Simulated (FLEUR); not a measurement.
# ZrN (Fm-3m) in FLEUR: notebook

The runs below take ZrN through band structure, equation of state, with LDA.

Program: FLEUR MaX-R8.1 (later development tree). These are calculated values, not measurements. Logs are shortened: lines on timing, memory, paths and dates and some standing lists are left out, and cuts for length are marked.

### 1 Starting point

It takes space group Fm-3m (No. 225, cubic). Conventional cell: a = 4.600 Å, b = 4.600 Å, c = 4.600 Å, α = 90.00°, β = 90.00°, γ = 90.00°. Zr (site symmetry m-3m) is surrounded by 6 N at 2.30 Å. N (site symmetry m-3m) has 6 Zr at 2.30 Å as nearest neighbours.

### 2 Band structure, LDA

Contents of inp.xml:

```xml
<?xml version="1.0" encoding="UTF-8" standalone="no"?>
<fleurInput fleurInputVersion="0.39">
   <comment>
      ZrN                                                                                                 
   </comment>
   <calculationSetup>
      <cutoffs Kmax="4.4" Gmax="13.6" GmaxXC="13.6" numbands="0"/>
      <scfLoop itmax="60" minDistance="0.00001" maxIterBroyd="15" imix="Anderson" alpha="0.05" precondParam="0.0" spinf="2.0" sdNocoIR="T"/>
      <coreElectrons ctail="T" frcor="F" kcrel="0" coretail_lmax="0"/>
      <xcFunctional name="vwn" relativisticCorrections="F"/>
      <magnetism jspins="1"/>
      <soc l_soc="F" theta="0.0" phi="0.0" spav="F"/>
      <expertModes spex="0" secvar="F"/>
      <geometryOptimization l_f="F" forcealpha="1.0" forcemix="BFGS" epsdisp="0.00001" epsforce="0.00001"/>
      <ldaU l_linMix="F" mixParam="0.05" spinf="1.0"/>
   </calculationSetup>
   <cell>
      <bzIntegration valenceElectrons="17.0" mode="hist" fermiSmearingEnergy="0.00183747">
         <kPointListSelection listName="default-1"/>
         <!-- k-points included here -->
         <xi:include xmlns:xi="http://www.w3.org/2001/XInclude" href="kpts.xml"> </xi:include>
      </bzIntegration>
      <!-- symmetry operations included here -->
      <xi:include xmlns:xi="http://www.w3.org/2001/XInclude" href="sym.xml"> </xi:include>
      <bulkLattice scale="1.0">
         <bravaisMatrix>
[... 31 lines left out ...]
         </electronConfig>
         <energyParameters s="2" p="2" d="3" f="4"/>
         <lo type="SCLO" l="0" n="2" eDeriv="2"/>
         <lo type="SCLO" l="1" n="2" eDeriv="2"/>
         <lo type="SCLO" l="2" n="3" eDeriv="2"/>
      </species>
   </atomSpecies>
   <atomGroups>
      <atomGroup species="Zirconium (Zr)">
         <relPos label="                   1">1.000/2.000 1.000/2.000 1.000/2.000</relPos>
         <force calculate="T" relaxXYZ="TTT"/>
      </atomGroup>
      <atomGroup species="Nitrogen (N)">
         <relPos label="                   2">.0000000000 .0000000000 .0000000000</relPos>
         <force calculate="T" relaxXYZ="TTT"/>
      </atomGroup>
   </atomGroups>
   <output dos="F" band="F" slice="F">
      <checks vchk="F" cdinf="F"/>
      <bandDOS minEnergy="-.5*Htr" maxEnergy="0.5*Htr" sigma="0.015" storeEVData="T"/>
      <vacuumDOS vacdos="F" integ="F" star="F" nstars="0" locx1="0.0" locy1="0.0" locx2="0.0" locy2="0.0" nstm="0" tworkf="0.0"/>
      <unfoldingBand unfoldBand="F" supercellX="1" supercellY="1" supercellZ="1"/>
      <plotting iplot="0" polar="F">
         <plot TwoD="T" vec1="  1.0  0.0  0.0" vec2="  0.0  1.0  0.0" vec3="  0.0  0.0  1.0" zero="  0.0  0.0  0.0" file="plot"/>
      </plotting>
      <chargeDensitySlicing numkpt="0" minEigenval="0.0" maxEigenval="0.0" nnne="0" pallst="F"/>
      <specialOutput eonly="F"/>
      <moessbauerParams electricFieldGradient="T" isomerShift="T" coreHyperfine="T" valenceHyperfine="T"/>
      <magneticCircularDichroism mcd="F" energyLo="-10.0" energyUp="0.0"/>
   </output>
  <!-- We include the file relax.xml here to enable relaxations (see documentation) -->
  <xi:include xmlns:xi="http://www.w3.org/2001/XInclude" href="relax.xml"> <xi:fallback/> </xi:include>
</fleurInput>
```

Contents of crystal.txt:

```
ZrN
&input cartesian=F /
0.0000000000  2.3000000000  2.3000000000
2.3000000000  0.0000000000  2.3000000000
2.3000000000  2.3000000000  0.0000000000
1.8897261246
1.0 1.0 1.0

2
40 0.5000000000  0.5000000000  0.5000000000
7 0.0000000000  0.0000000000  0.0000000000

&kpt div1=10 div2=10 div3=10 gamma=T /
```

Contents of inp.xml (bands):

```
<?xml version="1.0" encoding="UTF-8" standalone="no"?>
<fleurInput fleurInputVersion="0.39">
   <comment>
      ZrN                                                                                                 
   </comment>
   <calculationSetup>
      <cutoffs Kmax="4.4" Gmax="13.6" GmaxXC="13.6" numbands="0"/>
      <scfLoop itmax="60" minDistance="0.00001" maxIterBroyd="15" imix="Anderson" alpha="0.05" precondParam="0.0" spinf="2.0" sdNocoIR="T"/>
      <coreElectrons ctail="T" frcor="F" kcrel="0" coretail_lmax="0"/>
      <xcFunctional name="vwn" relativisticCorrections="F"/>
      <magnetism jspins="1"/>
      <soc l_soc="F" theta="0.0" phi="0.0" spav="F"/>
      <expertModes spex="0" secvar="F"/>
      <geometryOptimization l_f="F" forcealpha="1.0" forcemix="BFGS" epsdisp="0.00001" epsforce="0.00001"/>
      <ldaU l_linMix="F" mixParam="0.05" spinf="1.0"/>
   </calculationSetup>
   <cell>
      <bzIntegration valenceElectrons="17.0" mode="hist" fermiSmearingEnergy="0.00183747">
         <kPointListSelection listName="path-1"/>
         <!-- k-points included here -->
         <xi:include xmlns:xi="http://www.w3.org/2001/XInclude" href="kpts.xml"> </xi:include>
      </bzIntegration>
      <!-- symmetry operations included here -->
      <xi:include xmlns:xi="http://www.w3.org/2001/XInclude" href="sym.xml"> </xi:include>
      <bulkLattice scale="1.0">
[... 31 lines left out ...]
            <stateOccupation state="(2p3/2)" spinUp="1.000000" spinDown="1.000000"/>
         </electronConfig>
         <energyParameters s="2" p="2" d="3" f="4"/>
         <lo type="SCLO" l="0" n="2" eDeriv="2"/>
         <lo type="SCLO" l="1" n="2" eDeriv="2"/>
         <lo type="SCLO" l="2" n="3" eDeriv="2"/>
      </species>
   </atomSpecies>
   <atomGroups>
      <atomGroup species="Zirconium (Zr)">
         <relPos label="                   1">1.000/2.000 1.000/2.000 1.000/2.000</relPos>
         <force calculate="T" relaxXYZ="TTT"/>
      </atomGroup>
      <atomGroup species="Nitrogen (N)">
         <relPos label="                   2">.0000000000 .0000000000 .0000000000</relPos>
         <force calculate="T" relaxXYZ="TTT"/>
      </atomGroup>
   </atomGroups>
   <output dos="F" band="T" slice="F">
      <checks vchk="F" cdinf="F"/>
      <bandDOS minEnergy="-.5*Htr" maxEnergy="0.5*Htr" sigma="0.015" storeEVData="T"/>
      <vacuumDOS vacdos="F" integ="F" star="F" nstars="0" locx1="0.0" locy1="0.0" locx2="0.0" locy2="0.0" nstm="0" tworkf="0.0"/>
      <unfoldingBand unfoldBand="F" supercellX="1" supercellY="1" supercellZ="1"/>
      <plotting iplot="0" polar="F">
         <plot TwoD="T" vec1="  1.0  0.0  0.0" vec2="  0.0  1.0  0.0" vec3="  0.0  0.0  1.0" zero="  0.0  0.0  0.0" file="plot"/>
      </plotting>
      <chargeDensitySlicing numkpt="0" minEigenval="0.0" maxEigenval="0.0" nnne="0" pallst="F"/>
      <specialOutput eonly="F"/>
      <moessbauerParams electricFieldGradient="T" isomerShift="T" coreHyperfine="T" valenceHyperfine="T"/>
      <magneticCircularDichroism mcd="F" energyLo="-10.0" energyUp="0.0"/>
   </output>
  <!-- We include the file relax.xml here to enable relaxations (see documentation) -->
  <xi:include xmlns:xi="http://www.w3.org/2001/XInclude" href="relax.xml"> <xi:fallback/> </xi:include>
</fleurInput>
```

Potentials or basis: all-electron, FLAPW.

The run is started by

```console
$ inpgen -f crystal.txt -profile fastHighL
$ # inp.xml edited to the form shown
$ fleur_MPI
$ fleur_MPI   # second run, on inp.xml (bands)
```

Standard output:

```text
Welcome to FLEUR        (www.flapw.de)
      MaX-Release 8.1          (www.max-centre.eu)

 ========== k-point set info ==========
 Selected k-point list: default-1
 k-point list type: mesh
 10 x 10 x 10
 Number of k points: 47

 ------------Calculation Setup---------------------------
 Number of MPI-tasks      :            1
 Number of PE/node        :            1
 Number of OMP-threads    :            1
 Most efficient MPI parallelization for:
           1          47
 Additional eigenvalue parallelization possible
 Number of basis functions:          329
 Approximate size of matrices (H+S) per k-point:         0.002 GB
 --------------------------------------------------------
 Iteration:     1   Distance:      23.97004236 me/bohr^3
 Iteration:     2   Distance:      19.78710427 me/bohr^3
 Iteration:     3   Distance:       6.31270904 me/bohr^3
 Iteration:     4   Distance:       6.57996634 me/bohr^3
 Iteration:     5   Distance:       0.64968060 me/bohr^3
 Iteration:     6   Distance:       0.41240765 me/bohr^3
 Iteration:     7   Distance:       0.11369605 me/bohr^3
 Iteration:     8   Distance:       0.01526977 me/bohr^3
 Iteration:     9   Distance:       0.00929460 me/bohr^3
 Iteration:    10   Distance:       0.00136732 me/bohr^3
 Iteration:    11   Distance:       0.00082309 me/bohr^3
 Iteration:    12   Distance:       0.00023501 me/bohr^3
 Iteration:    13   Distance:       0.00001251 me/bohr^3
 Iteration:    14   Distance:       0.00001243 me/bohr^3
 Iteration:    15   Distance:       0.00000013 me/bohr^3

 ********************************************************************
 Run finished successfully
 Stop message:
   all done
 ********************************************************************
```

output (bands):

```text
Welcome to FLEUR        (www.flapw.de)
      MaX-Release 8.1          (www.max-centre.eu)

 ========== k-point set info ==========
 Selected k-point list: path-1
 k-point list type: path
 Number of k points: 60

 ------------Calculation Setup---------------------------
 Number of MPI-tasks      :            1
 Number of PE/node        :            1
 Number of OMP-threads    :            1
 Most efficient MPI parallelization for:
           1           2           3           4           5           6          10          12          15          20          30          60
 Additional eigenvalue parallelization possible
 Number of basis functions:          329
 Approximate size of matrices (H+S) per k-point:         0.002 GB
 --------------------------------------------------------
 Fermi energy correction for metals:
 Fermi energy in bands.* files may not be consistent with last density.
 Please correct it manually (e.g. in band.gnu file).

 Note: Band structure data (together with different weights) is also stored in the banddos.hdf file.
       A convenient way of extracting and plotting the data from that file is by making use of the

 ********************************************************************
 Run finished successfully
 Stop message:
   Charge density postprocessing done.
 ********************************************************************
```

out.xml (last iteration):

```text
<iteration numberForCurrentRun="   15" overallNumber="   15">
         <energyParameters units="Htr">
            <atomicEP atomType="1" spin="1" branch="5s" branchLowest="-1.22" branchHighest="2.80" value="0.3202633308"/>
            <atomicEP atomType="1" spin="1" branch="5p" branchLowest="-0.34" branchHighest="3.48" value="0.4294612272"/>
            <atomicEP atomType="1" spin="1" branch="4d" branchLowest="-5.70" branchHighest="1.06" value="0.4503519216"/>
            <atomicEP atomType="1" spin="1" branch="4f" branchLowest="-9.99" branchHighest="2.48" value="0.6778566906"/>
            <loAtomicEP atomType="1" spin="1" branch="4s" branchLowest="-14.10" branchHighest="-1.22" value="-1.2867247492"/>
            <loAtomicEP atomType="1" spin="1" branch="4p" branchLowest="-10.93" branchHighest="-0.34" value="-0.4870366200"/>
            <loAtomicEP atomType="1" spin="1" branch="4p" branchLowest="-10.93" branchHighest="-0.34" value="-0.4870366200"/>
            <loAtomicEP atomType="1" spin="1" branch="4d" branchLowest="-5.70" branchHighest="1.06" value="0.4496786632"/>
            <loAtomicEP atomType="1" spin="1" branch="4f" branchLowest="-9.99" branchHighest="2.48" value="0.6778579642"/>
            <atomicEP atomType="2" spin="1" branch="2s" branchLowest="-13.22" branchHighest="1.08" value="-0.0795647339"/>
            <atomicEP atomType="2" spin="1" branch="2p" branchLowest="-9.99" branchHighest="1.33" value="0.2522082256"/>
            <atomicEP atomType="2" spin="1" branch="3d" branchLowest="-9.99" branchHighest="5.03" value="0.5173352321"/>
            <atomicEP atomType="2" spin="1" branch="4f" branchLowest="-9.99" branchHighest="8.51" value="0.6778229908"/>
            <loAtomicEP atomType="2" spin="1" branch="2s" branchLowest="-13.22" branchHighest="1.08" value="-0.0795647339"/>
            <loAtomicEP atomType="2" spin="1" branch="2p" branchLowest="-9.99" branchHighest="1.33" value="0.2521233244"/>
            <loAtomicEP atomType="2" spin="1" branch="3d" branchLowest="-9.99" branchHighest="5.03" value="0.5173356870"/>
         </energyParameters>
         <eigenvalues>
            <eigenvaluesAt spin="1" ikpt="1" k_x="0.00000000" k_y="0.00000000" k_z="0.00000000">
                      -1.2916278645       -0.4711907649       -0.4711907649       -0.4711907649       -0.0638178954
                       0.4284109599        0.4284109599        0.4284109599        0.5095173763        0.5095173763
                       0.5095173763        0.5814851926        0.5814851926        0.6300704513
            </eigenvaluesAt>
            <eigenvaluesAt spin="1" ikpt="2" k_x="0.00000000" k_y="0.00000000" k_z="0.10000000">
                      -1.2911514169       -0.4756193350       -0.4715229567       -0.4715229567       -0.0564201691
                       0.3995289185        0.4086812937        0.4086812937        0.5192597370        0.5201684314
                       0.5201684314        0.6073577664        0.6073577664        0.6507328565
            </eigenvaluesAt>
            <eigenvaluesAt spin="1" ikpt="3" k_x="0.00000000" k_y="0.00000000" k_z="0.20000000">
                      -1.2898972006       -0.4867034040       -0.4723873511       -0.4723873511       -0.0369772977
                       0.3463956367        0.3737444495        0.3737444495        0.5360295803        0.5462552563
                       0.5462552563        0.6639402000        0.6639402000        0.6950727545
            </eigenvaluesAt>
            <eigenvaluesAt spin="1" ikpt="4" k_x="0.00000000" k_y="0.00000000" k_z="0.30000000">
                      -1.2883324435       -0.4995353289       -0.4734449685       -0.4734449685       -0.0121984093
                       0.2956607389        0.3436210024        0.3436210024        0.5628955504        0.5827921451
[... 26 lines left out ...]
            <state n="1" l="0" j="0.5" energy="-13.2174618954" weight="1.0000000000"/>
         </coreStates>
         <allElectronCharges>
            <spinDependentCharge spin="1" total="47.0000000" interstitial="3.3922618" mtSpheres="43.6077382"/>
            <totalCharge value="46.9999999958"/>
         </allElectronCharges>
         <moessbauerParams unitsHFF="kG" unitsIS="e/bohr^3" unitsEFG="Htr/bohr^2">
            <coreIsomerShift atomType="1" isTotal="74885.39769">
               <shell n="1" l="0" isomerShift="66344.32689"/>
               <shell n="2" l="0" isomerShift="7171.41682"/>
               <shell n="2" l="1" isomerShift="104.21691"/>
               <shell n="3" l="0" isomerShift="1246.47154"/>
               <shell n="3" l="1" isomerShift="18.96553"/>
               <shell n="3" l="2" isomerShift="0.00000"/>
            </coreIsomerShift>
            <coreIsomerShift atomType="2" isTotal="197.60592">
               <shell n="1" l="0" isomerShift="197.60592"/>
            </coreIsomerShift>
            <isomerShift atomType="1" nucleusRadius="0.0001063" averageDensity="75093.10583"/>
            <isomerShift atomType="2" nucleusRadius="0.0000569" averageDensity="206.51144"/>
            <electricFieldGradient atomType="1" VXX="0.00000" VYY="0.00000" VZZ="0.00000" asymParam="0.00000">
            </electricFieldGradient>
            <electricFieldGradient atomType="2" VXX="0.00000" VYY="0.00000" VZZ="0.00000" asymParam="0.00000">
            </electricFieldGradient>
         </moessbauerParams>
         <totalEnergy                                    value="    -3649.8643189838" units="Htr">
            <sumOfEigenvalues                            value="    -2147.3186224122">
               <coreElectrons value="-2144.3072164631"/>
               <valenceElectrons value="-3.0114059491"/>
            </sumOfEigenvalues>
            <densityCoulombPotentialIntegral value="-5760.5160953672"/>
            <densityEffectivePotentialIntegral value="-5915.4850389906"/>
            <chargeDenXCDenIntegral value="-116.9673505006"/>
            <FockExchangeEnergyValence value="0.0000000000"/>
            <FockExchangeEnergyCore value="0.0000000000"/>
            <atomTypeDependentContributions atomType="1">
               <electronNucleiInteractionDifferentMTs value="4328.1361938822"/>
               <MadelungTerm value="-26.1999946508"/>
            </atomTypeDependentContributions>
            <atomTypeDependentContributions atomType="2">
               <electronNucleiInteractionDifferentMTs value="62.6587637656"/>
               <MadelungTerm value="-3.8103850794"/>
            </atomTypeDependentContributions>
            <tkbTimesEntropy value="0.0002271503"/>
            <freeEnergy value="-3649.8645461341"/>
            <extrapolationTo0K value="-3649.8644325589"/>
         </totalEnergy>
         <densityConvergence units="me/bohr^3">
            <chargeDensity spin="1" distance="0.0000001288"/>
         </densityConvergence>
      </iteration>
```

Run time: 28 s. Hardware: 1 thread of Intel Xeon Platinum 8259CL at 2.50GHz (Skylake/Cascade Lake), shared host; peak memory 0.05 GiB.

What came out:

```
Free energy                                           : -99317.8739 eV
Band gap along the path                               : none (metal or under the smearing width)
Valence electrons inside the program's atomic spheres : Zr 9.70; N 3.90 (radii Zr 2.44, N 1.59 bohr)
```

Levels at the corners of the path, in eV from the Fermi level:
```
point  band 5  band 6  band 7  band 8  band 9  band 10  band 11  band 12
    Γ  -16.05   -2.65   -2.65   -2.65   -0.45    -0.45    -0.45     1.51
    X  -15.48   -4.56   -3.48   -3.16   -3.16     3.29     4.47     4.47
    W  -14.88   -5.42   -4.73   -4.73    0.98     0.98     4.48     4.57
    K  -14.93   -5.49   -4.73   -4.45   -0.73     3.34     3.61     5.11
    Γ  -16.05   -2.65   -2.65   -2.65   -0.45    -0.45    -0.45     1.51
    L  -13.81   -7.65   -5.67   -5.67    2.95     3.02     3.02     4.71
    U  -14.93   -5.49   -4.73   -4.45   -0.73     3.34     3.61     5.11
    W  -14.88   -5.42   -4.73   -4.73    0.98     0.98     4.48     4.57
    L  -13.81   -7.65   -5.67   -5.67    2.95     3.02     3.02     4.71
    K  -14.93   -5.49   -4.73   -4.45   -0.73     3.34     3.61     5.11
    U  -14.93   -5.49   -4.73   -4.45   -0.73     3.34     3.61     5.11
    X  -15.48   -4.56   -3.48   -3.16   -3.16     3.29     4.47     4.47
```

Core levels (eV from the Fermi level):
```tsv
atom	levels
1 Zr	1s1/2 -17785.9, 2s1/2 -2460.0, 2p1/2 -2253.1, 2p3/2 -2167.4, 3s1/2 -398.1, 3p1/2 -321.1, 3p3/2 -307.4, 3d3/2 -171.0, 3d5/2 -168.5
2 N	1s1/2 -374.0
```

### 3 Equation of state, LDA, 11.44 Å³/atom (volume scaled by 0.94)

Changes to inp.xml since step 2:

```diff
@@ -6,3 +6,3 @@
    <calculationSetup>
-      <cutoffs Kmax="4.4" Gmax="13.6" GmaxXC="13.6" numbands="0"/>
+      <cutoffs Kmax="4.55" Gmax="14.1" GmaxXC="14.1" numbands="0"/>
       <scfLoop itmax="60" minDistance="0.00001" maxIterBroyd="15" imix="Anderson" alpha="0.05" precondParam="0.0" spinf="2.0" sdNocoIR="T"/>
@@ -24,3 +24,3 @@
       <xi:include xmlns:xi="http://www.w3.org/2001/XInclude" href="sym.xml"> </xi:include>
-      <bulkLattice scale="1.0">
+      <bulkLattice scale="0.9795861087">
          <bravaisMatrix>
@@ -34,3 +34,3 @@
       <species name="Zirconium (Zr)" element="Zr" atomicNumber="40">
-         <mtSphere radius="2.44" gridPoints="807" logIncrement="0.016"/>
+         <mtSphere radius="2.37" gridPoints="807" logIncrement="0.016"/>
          <atomicCutoffs lmax="10" lnonsphr="8"/>
@@ -50,3 +50,3 @@
       <species name="Nitrogen (N)" element="N" atomicNumber="7">
-         <mtSphere radius="1.59" gridPoints="527" logIncrement="0.02"/>
+         <mtSphere radius="1.54" gridPoints="527" logIncrement="0.02"/>
          <atomicCutoffs lmax="8" lnonsphr="6"/>
```

Potentials or basis: all-electron, FLAPW.

The run is started by

```console
$ inpgen -f crystal.txt -profile fastHighL
$ # inp.xml edited to the form shown
$ fleur_MPI
```

Run time: 28 s. Hardware: 1 thread of Intel Xeon Platinum 8259CL at 2.50GHz (Skylake/Cascade Lake), shared host; peak memory 0.08 GiB.

Results (log left out):

* Free energy: -99317.9208 eV
* Band gap on the k mesh: none (metal or under the smearing width)
* Valence electrons inside the program's atomic spheres: Zr 9.60; N 3.79 (radii Zr 2.37, N 1.54 bohr)

### 4 Equation of state, LDA, 11.68 Å³/atom (volume scaled by 0.96)

Changes to inp.xml since step 3:

```diff
@@ -24,3 +24,3 @@
       <xi:include xmlns:xi="http://www.w3.org/2001/XInclude" href="sym.xml"> </xi:include>
-      <bulkLattice scale="0.9795861087">
+      <bulkLattice scale="0.9864848297">
          <bravaisMatrix>
```

The run is started by

```console
$ inpgen -f crystal.txt -profile fastHighL
$ # inp.xml edited to the form shown
$ fleur_MPI
```

Wall time 26 s (1 thread of Intel Xeon Platinum 8259CL at 2.50GHz (Skylake/Cascade Lake), shared host); peak memory 0.08 GiB.

The run converged. Its results:

```yaml
Free_energy: -99317.9217 eV
Band_gap_on_the_k_mesh: none (metal or under the smearing width)
Valence_electrons_inside_the_program's_atomic_spheres: Zr 9.57; N 3.77 (radii Zr 2.37, N 1.54 bohr)
```

[end of part 1 of 2]
